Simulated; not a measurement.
**EuMg2Sb2**

Method: PBE, scalar-relativistic; collinear spin; PAW, 420 eV, 8×8×4 k-mesh, Gaussian smearing of 0.05 eV; PAW files: the program's generated set soft_2.

```xyz
5
Lattice="4.7256 0.0000 0.0000 -2.3628 4.0925 0.0000 0.0000 0.0000 7.6717" Properties=species:S:1:pos:R:3 pbc="T T T"
Eu    0.0000    0.0000    0.0000
Mg    0.0000    2.7283    4.8433
Mg    2.3628    1.3642    2.8284
Sb    2.3628    1.3642    5.7570
Sb    0.0000    2.7283    1.9146
```

The chain of runs began from a cell as deposited in COD, expanded in volume.

The geometry is fixed. Moments are started on Eu in several ways. q is the propagation vector of an order in a doubled cell, in units of this cell's reciprocal vectors; doubled cells take an equivalent mesh or are counted from a ferromagnetic run in the same cell, unless said otherwise. Energies count from the first row, the state in which the cell was relaxed.

The starts:
- ferromagnetic
- no spin polarisation
- antiparallel, q = (0, 0, 1/2)
- antiparallel, q = (0, 1/2, 0)
- antiparallel, q = (0, 1/2, 1/2)

Problem. Which start ends lowest?

Solution. Lowest, alike within 0.5 meV/atom: ferromagnetic; antiparallel, q = (0, 0, 1/2).

```json
{"start": "ferromagnetic", "largest typed moment (μB)": "7.00", "ΔE (meV/atom)": "0.0", "gap on the mesh (eV)": "metal", "P (GPa)": "0.0", "final spin moments (μB)": "Eu 6.87"}
{"start": "no spin polarisation", "largest typed moment (μB)": "0.00", "ΔE (meV/atom)": "1471.4", "gap on the mesh (eV)": "metal", "P (GPa)": "-1.3", "final spin moments (μB)": "none"}
{"start": "antiparallel, q = (0, 0, 1/2)", "largest typed moment (μB)": "7.00", "ΔE (meV/atom)": "0.2", "gap on the mesh (eV)": "metal", "P (GPa)": "0.0", "final spin moments (μB)": "Eu 6.87, -6.87"}
{"start": "antiparallel, q = (0, 1/2, 0)", "largest typed moment (μB)": "7.00", "ΔE (meV/atom)": "2.0", "gap on the mesh (eV)": "metal", "P (GPa)": "0.1", "final spin moments (μB)": "Eu 6.87, -6.87"}
{"start": "antiparallel, q = (0, 1/2, 1/2)", "largest typed moment (μB)": "7.00", "ΔE (meV/atom)": "2.1", "gap on the mesh (eV)": "metal", "P (GPa)": "0.1", "final spin moments (μB)": "Eu 6.86, -6.86"}
```

The next distinct energy lies only 2.0 meV/atom above the lowest at one geometry; relaxing each state, or a finer mesh, could change the order.

The program saw signs of a lower state that it didn't reach in: no spin polarisation. These rows may stand too high.

The program noted a lower state or an instability beside: antiparallel, q = (0, 1/2, 0); antiparallel, q = (0, 1/2, 1/2). The lower rows of the table may be what it saw.

The atoms aren't at rest in: no spin polarisation (forces up to 0.18 eV/Å), so relaxing would lower that row.

The program marks the state without spin polarisation as possibly unstable.

The row without spin polarisation prices the pairing of the open shell's electrons, not a magnetic ordering energy.

Only orders that fit these small cells were tried, so the real crystal's order may be another.

Hund's first rule gives Eu²⁺ with 7 f electrons 7 unpaired spins, a spin moment of 7 μB; the run has 6.87 μB on Eu (atomic spheres) and 6.93 f electrons on orthogonalised orbitals. The moment is close to the ion's, so in this run the shell is localised and nearly fully polarised.

Without a U or exact exchange the f states pile up at the Fermi level, so the metal found here may be the functional's error. These numbers lack spin–orbit coupling. Site moments are of spin, integrated over atomic spheres.

The open shells may stand above their lowest state.

Cost: 7 of the runs behind this (inputs of 5 to 10 atoms) took 14 s to 3.3 min of wall time each (median 56 s), on 4 threads of Arm Neoverse V2. For example: PBE cell relaxation (5 atoms), 49 s; PBE single point (5 runs, 5 to 10 atoms), 14 s to 3.3 min each. Launch command: `dft run input.yaml --threads 4 --pin off --max-ram 7168MiB --backend cpu --events-out ev --progress --plain --runs-dir out`. The times give a sense of scale, and aren't a controlled comparison. The hosts were shared with other jobs. The program was a development build.
